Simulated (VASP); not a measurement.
A run of VASP 6.6.1 is set up as follows.

The input INCAR:

```
PREC     = Accurate       # precision mode
ENCUT    = 520            # plane-wave cutoff, eV
EDIFF    = 1E-6           # SCF threshold, eV
ISMEAR   = 0              # smearing method
SIGMA    = 0.020999999999999998 # smearing width, eV
LREAL    = F              # projectors in reciprocal space
LASPH    = T              # aspherical terms in the spheres
NELM     = 80             # most SCF steps
ALGO     = Normal         # electronic algorithm
ISIF     = 2              # what is computed and relaxed
LWAVE    = F              # write WAVECAR
LCHARG   = F              # write CHGCAR
GGA      = PE             # functional
```

KPOINTS

```
regular mesh
0
Gamma
  7 7 7
```

The input POSCAR:

```
ScF3
1.0
    4.0124500000      0.0000000000      0.0000000000
    0.0000000000      4.0124500000      0.0000000000
    0.0000000000      0.0000000000      4.0124500000
Sc F
1 3
Direct
    0.0000000000      0.0000000000      0.0000000000
    0.0000000000      0.0000000000      0.5000000000
    0.0000000000      0.5000000000      0.0000000000
    0.5000000000      0.0000000000      0.0000000000
```

Potentials or basis: VASP PAW PBE potentials, release 64 (Sc_sv, F).

Command:

```sh
$ cat potpaw_PBE.64/Sc_sv/POTCAR potpaw_PBE.64/F/POTCAR > POTCAR
$ mpirun -np 1 vasp_std > vasp.out
```

Task: Predict the band gap on the k mesh.

Result: 6.35 eV, indirect (least direct gap 6.84 eV).

Task: Estimate the pressure.

Result: 4.2 GPa.

Caveat: an odd mesh through Γ misses points on the zone boundary, where band edges often lie.

Run time: the PBE single point behind this (4 atoms in its input) took 30 s of wall time on one MPI rank of Intel Xeon Platinum 8488C (Sapphire Rapids). The host was shared, so the time is rough.
